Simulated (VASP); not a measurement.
The system is Al3Ni5.

```
Al Ni
1.0
     3.27785   -3.70047    0.00000
     3.27785    3.70047    0.00000
     0.00000    0.00000    3.72527
Al Ni
3 5
Direct
  0.50000 0.50000 0.00000
  0.77874 0.22126 0.50000
  0.22126 0.77874 0.50000
  0.00000 0.00000 0.00000
  0.00000 0.50000 0.00000
  0.50000 0.00000 0.00000
  0.27589 0.27589 0.50000
  0.72411 0.72411 0.50000
```

The cell comes from a database or a generator and needn't be the stable form of this composition.

```yaml
Program: VASP 6.6.1
Task: relaxation of cell and atoms
Functional: PBE
Potentials_or_basis: VASP PAW PBE potentials, release 64 (Al, Ni)
Cutoff: 600 eV
k_mesh: 4 × 4 × 6
Occupations: gaussian, width 0.1 eV
Spin: no spin polarisation
```

At the start: pressure 6.8 GPa; volume 11.30 Å³/atom.

Question: How do energy, volume and symmetry change on relaxing?

Answer: Over 3 steps the energy falls by 8.9 meV/atom and the volume is 11.73 Å³/atom (+3.8 %); space group Cmmm (No. 65, to 0.05 Å).

The path:
| step | energy change (eV) | largest force (eV/Å) | pressure (GPa) | volume (Å³) |
| --- | --- | --- | --- | --- |
| 1 | 0.0000 | 0.0221 | 6.85 | 90.37 |
| 2 | -0.0231 | 0.0597 | -4.94 | 96.84 |
| 3 | -0.0710 | 0.0242 | -0.02 | 93.82 |

Final structure:
```
CELL_PARAMETERS angstrom
3.32196 -3.74672 0.00000
3.32196 3.74672 0.00000
0.00000 0.00000 3.76909
ATOMIC_POSITIONS crystal
Al 0.50000 0.50000 0.00000
Al 0.77866 0.22134 0.50000
Al 0.22134 0.77866 0.50000
Ni 0.00000 0.00000 0.00000
Ni 0.00000 0.50000 0.00000
Ni 0.50000 0.00000 0.00000
Ni 0.27587 0.27587 0.50000
Ni 0.72413 0.72413 0.50000
```

The PBE cell relaxation behind this (8 atoms in its input) needed 2.5 min (wall time) on one MPI rank of Intel Xeon 6975P-C (Granite Rapids). Command: `mpirun -np 1 vasp_std > vasp.out`. The host was shared with other jobs, which can slow a run.
